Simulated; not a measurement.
# Hf$_{2}$Au, a database entry at a rescaled volume

```yaml
crystal:
  lattice:
    - [0.00000, 3.20260, 0.00000]
    - [3.20260, 0.00000, 0.00000]
    - [1.60130, 1.60130, -5.75202]
  atoms:
    - { symbol: Hf, position: [0.34000, 0.34000, 0.32000] }
    - { symbol: Hf, position: [0.66000, 0.66000, 0.68000] }
    - { symbol: Au, position: [0.00000, 0.00000, 0.00000] }
```

Level: PBE, no spin polarisation; 420 eV; 11×11×11 Γ-centred mesh; fermi-dirac occupations (width 0.1 eV); the program, fixed geometry.

Q: Is it stable against the elements?

A: -0.41 eV an atom against the elements' usual phases (free molecules for gases, crystals otherwise, with no correction for O₂ or N₂), so it is bound against them; other compounds may still compete. Relaxing would lower it.

Q: Where is the largest force?

A: The largest is on Hf1 (and as large on other atoms): 0.51 eV/Å, components (0.00, 0.00, -0.51). It makes 129° with the line to a nearest neighbour, Au3 at 2.92 Å.

Q: What happens at the Fermi level?

A: It is a metal, with about 1.1 states/eV a cell as the mean within 0.25 eV of the Fermi level.

Q: What do density and ELF say about some of the short contacts?

A: Hf–Au at 2.92 Å: least valence density 0.26 e/Å³ and ELF 0.22 there. Hf–Hf at 3.07 Å: least valence density 0.22 e/Å³ and ELF 0.25 there. Au–Au at 3.20 Å: least valence density 0.21 e/Å³ and ELF 0.22 there. Both are smooth PAW fields, read partly inside the augmentation spheres.

Origin: a database entry at a rescaled volume.

Cost: the run behind this (3 atoms in its input) took 83 s of wall time on one thread (processor not recorded). The program was a development build.
